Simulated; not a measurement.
# Ga2Se3: a faulty run and its cure

Intended: Ga2Se3, PBE, plane waves and PAW. The input:

```yaml
crystal:
  lattice:
    - [3.33, -5.825, 0.0]
    - [3.33, 5.825, 0.0]
    - [-2.07131, 0.0, 6.32971]
  atoms:
    - { symbol: Ga, position: [0.2131, 0.7267, 0.9967] }
    - { symbol: Ga, position: [0.6161, 0.1017, 0.1073] }
    - { symbol: Ga, position: [0.5798, 0.4202, 0.0] }
    - { symbol: Ga, position: [0.4202, 0.5798, 0.5] }
    - { symbol: Se, position: [0.7267, 0.2131, 0.4967] }
    - { symbol: Se, position: [0.1017, 0.6161, 0.6073] }
    - { symbol: Se, position: [0.2504, 0.414, 0.1116] }
    - { symbol: Se, position: [0.414, 0.2504, 0.6116] }
    - { symbol: Se, position: [0.9481, 0.7895, 0.1368] }
    - { symbol: Se, position: [0.7895, 0.9481, 0.6368] }
basis:
  ecutwfc: 420
kpoints:
  mp_grid: { grid: [6, 6, 4] }
hamiltonian:
  xc: pbe
scf:
  occupations: { method: gaussian, width: 0.1 }
  max_iter: 62
output:
  forces: true
  stress: true
  eigenvalues: true
```

Command:

```bash
dft run input.yaml --threads 2 --pin off --max-ram 5120MiB --backend cpu --events-out ev --progress --plain --runs-dir out
```

Output, shortened (HF is the Harris–Foulkes energy, dr2 the density residual in eV):

```text
Pseudopotential: Ga, paw, valence charge 13, recommended cutoff 420 eV (normal)
Pseudopotential: Se, paw, valence charge 16, recommended cutoff 420 eV (normal)
Crystal: 10 atoms, lattice volume = 245.558 Å³
Basis set: ecut = 420 eV, 4803 PW (Γ), exchange–correlation on 90×90×90 points (8 copies of the dense FFT grid, shifted against one another)
Bands: 89, of which v1, the nominal top of the filled ones, is band 74 counted from 1 (73 counted from 0)
Symmetry: 1 space group operations
Space group: P1 (ITA 1), of the structure as read, at distance tolerance 6.3e-5 Å
k-points: 76 of 144 (time reversal used)
Initial density: superposition of atomic densities, corrected by the library's trained network
SCF iter   1: HF=-47947.440878 eV  Δρ=3.68e-3  dr2=5.87e-2
SCF iter   2: HF=-47947.435699 eV  Δρ=1.84e-3  dr2=1.93e-2
SCF iter   3: HF=-47947.430867 eV  Δρ=5.72e-4  dr2=2.10e-3
SCF iter   4: HF=-47947.430372 eV  Δρ=1.35e-4  dr2=7.36e-5
SCF iter   5: HF=-47947.430336 eV  Δρ=5.13e-5  dr2=7.86e-6
SCF iter   6: HF=-47947.430338 eV  Δρ=1.62e-5  dr2=7.26e-7
SCF iter   7: F=-47947.430339 eV  HF=-47947.430339 eV  Δρ=5.51e-6  dr2=8.09e-8
SCF 1 converged in 7 iterations: F = -47947.430339 eV  dr2 = 8.09e-8
SCF converged after 7 iterations
Free energy (F): -47947.430339 eV
E sigma→0 (E₀):  -47947.423989 eV
Entropy (-TS):   -0.012699 eV (-1.270 meV/atom)
Fermi energy:    7.784556 eV
--- Forces (eV/Å), atoms counted from 1 ---
  atom   1  Ga     0.60945141    -0.62493351    -0.13389795
  atom   2  Ga    -0.18833509    -0.01121628    -0.89267837
  atom   3  Ga     0.14477456    -0.66682864    -0.07039551
  atom   4  Ga    -0.45875736     0.17335600    -0.49672882
  atom   5  Se     0.31415676    -0.44753090    -0.64944973
  atom   6  Se     1.55747718    -0.00650748     0.23617485
  atom   7  Se    -0.70204422     0.05242884     0.25319958
  atom   8  Se    -1.38288872     1.99901491     0.35773814
  atom   9  Se     0.32235228     1.00504795     0.32825389
  atom  10  Se    -0.21613573    -1.47291475     1.06771936
--- Stress (GPa, compression-positive) ---
        9.505975       0.588511       0.521939
        0.588511       7.177878      -0.130437
        0.521938      -0.130437       4.356926
  P = ⅓ Tr σ = 7.0136 GPa (70.136 kbar)
```

Question: What is the cause?
A. An SCF threshold too tight for the iterations allowed
B. Two atoms' positions swapped
C. Cartesian positions typed as fractional ones
D. A total moment locked at a wrong value
E. A smearing wider than the gap allows

Answer: B. Two unlike atoms sit on each other's sites. The cure is the atoms on their own sites.

Fix (which also takes the smearing and iteration limit of the reference run):

```diff
 crystal:
   atoms:
-    - { symbol: Ga, position: [0.6161, 0.1017, 0.1073] }
+    - { symbol: Ga, position: [0.7267, 0.2131, 0.4967] }
-    - { symbol: Se, position: [0.7267, 0.2131, 0.4967] }
+    - { symbol: Se, position: [0.6161, 0.1017, 0.1073] }
 scf:
-  occupations: { method: gaussian, width: 0.1 }
-  max_iter: 62
+  occupations: { method: gaussian, width: 0.02 }
```

With the mended input the run converges and gives a pressure of 3.04 GPa, a largest force of 0.484 eV/Å, a gap on the mesh of 1.20 eV. The faulty run's energy lay 486 meV per atom higher.

The mended run took 96 s on 2 threads of Intel(R) Xeon(R) Processor @ 2.50GHz (Skylake/Cascade Lake), on a shared host, peak memory 1 GiB.